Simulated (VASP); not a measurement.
Wanted: the native input for a VASP 6.6.1 run.

```
Task                      : relaxation of the atoms
Functional                : PBEsol
Dispersion                : D3
Potentials or basis       : VASP PAW PBE potentials, release 64 (Hf_pv, H)
Cutoff                    : 520 eV
k mesh                    : 8 × 8 × 8
Occupations               : gaussian, width 0.05 eV
Spin                      : spin-orbit coupling, no magnetisation
Atoms held fixed (from 0) : [0]
Further INCAR settings    : ALGO = Normal; EDIFF = 1e-06; IBRION = 2; EDIFFG = -0.02; NSW = 40
```

The structure of HfH2 lies in POSCAR:

```
HfH2
1.0
   -1.7390000000      1.7390000000      2.1805000000
    1.7390000000     -1.7390000000      2.1805000000
    1.7390000000      1.7390000000     -2.1805000000
Hf H
1 2
Selective dynamics
Direct
    0.0022080000     -0.0059460000     -0.0056160000  F F F
    0.2505730000      0.7478260000      0.5063040000  T T T
    0.7527540000      0.2560440000      0.4987990000  T T T
```

The cell isn't the ideal one: atoms moved at random, drawn with an rms of 0.05 Å.

These files were run (other wordings do the same):

INCAR

```
SYSTEM = HfH2
PREC     = Accurate       ! precision mode
ENCUT    = 520            ! plane-wave cutoff, eV
EDIFF    = 1E-6           ! SCF threshold, eV
ISMEAR   = 0              ! smearing method
SIGMA    = 0.05           ! smearing width, eV
LREAL    = .FALSE.        ! projectors in reciprocal space
LASPH    = .TRUE.         ! aspherical terms in the spheres
NELM     = 80             ! most SCF steps
ALGO     = Normal         ! electronic algorithm
ISIF     = 2              ! what is computed and relaxed
LWAVE    = .FALSE.        ! write WAVECAR
LCHARG   = .FALSE.        ! write CHGCAR
MAGMOM   = 0 0 0 0 0 0 0 0 0 ! initial moments
LORBIT   = 11             ! projections on sites
LSORBIT  = .TRUE.         ! spin-orbit coupling
GGA_COMPAT= .FALSE.      
LMAXMIX  = 4              ! l up to which the mixer works
GGA      = PS             ! functional
IVDW     = 11             ! dispersion correction
IBRION   = 2              ! ionic algorithm
NSW      = 40             ! ionic steps
EDIFFG   = -0.02          ! ionic threshold
```

KPOINTS

```
Automatic mesh
0
G
  8 8 8
  0 0 0
```

Potentials or basis: VASP PAW PBE potentials, release 64 (Hf_pv, H).

Run with:

```sh
$ cat potpaw_PBE.64/Hf_pv/POTCAR potpaw_PBE.64/H/POTCAR > POTCAR
$ mpirun -np 1 vasp_ncl > vasp.out
```

Results of the run:

- Energy gained by relaxing: 2.3 meV/atom
- Ionic steps: 6
- Pressure after relaxing: -9.6 GPa
- Valence electrons inside the program's atomic spheres: Hf 8.50; H 0.58
- Dispersion energy per atom: -0.153 eV

Caveat: the PAW data sets were made with another functional, which shifts forces and pressure a little.

Wall time 6.3 min on 1 thread of Intel(R) Xeon(R) 6975P-C (Granite Rapids), on a shared host, peak memory 0.53 GiB.
